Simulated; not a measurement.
CuI:

```
CELL_PARAMETERS angstrom
4.31000 0.00000 0.00000
-2.15500 3.73257 0.00000
0.00000 0.00000 7.09000
ATOMIC_POSITIONS crystal
I 0.66667 0.33333 0.88500
I 0.33333 0.66667 0.38500
Cu 0.66667 0.33333 0.50000
Cu 0.33333 0.66667 0.00000
```

Measurements of this composition are mostly on another form, of space group No. 216.

Base run:

```yaml
Program: an electronic-structure code
Functional: r2SCAN
Potentials_or_basis: all-electron LAPW, scalar-relativistic
Cutoff: 263 eV (chosen from the basis error)
Basis_error_allowed: 0.002 eV/atom
k_mesh: 7 × 7 × 4
Occupations: fermi-dirac, width 0.05 eV
Spin: no spin polarisation
```

Its results: band gap on the k mesh 1.59 eV, direct; pressure -1.6 GPa; largest force 0.141 eV/Å.

Q: After a change of settings the same cell gave: band gap on the k mesh 0.92 eV, direct; pressure -5.0 GPa; largest force 0.109 eV/Å. Which change was it?
A. functional from r2SCAN to PBEsol
B. functional from r2SCAN to PBE
C. functional from r2SCAN to LDA

A: C.

r2SCAN gives the wider gap, since meta-GGAs in the generalised Kohn-Sham scheme recover part of the derivative discontinuity.

Caveats: spin-orbit coupling is left out, which moves the levels of the heavy elements.

Wall times with 4 atoms in the input: LDA band structure, 54 s; PBEsol band structure, 55 s; PBE band structure, 56 s; r2SCAN band structure, 57 s. They ran on 2 threads of Arm Neoverse V1. Each time covers all that its run computed. The hosts were shared, and the program was a development build.
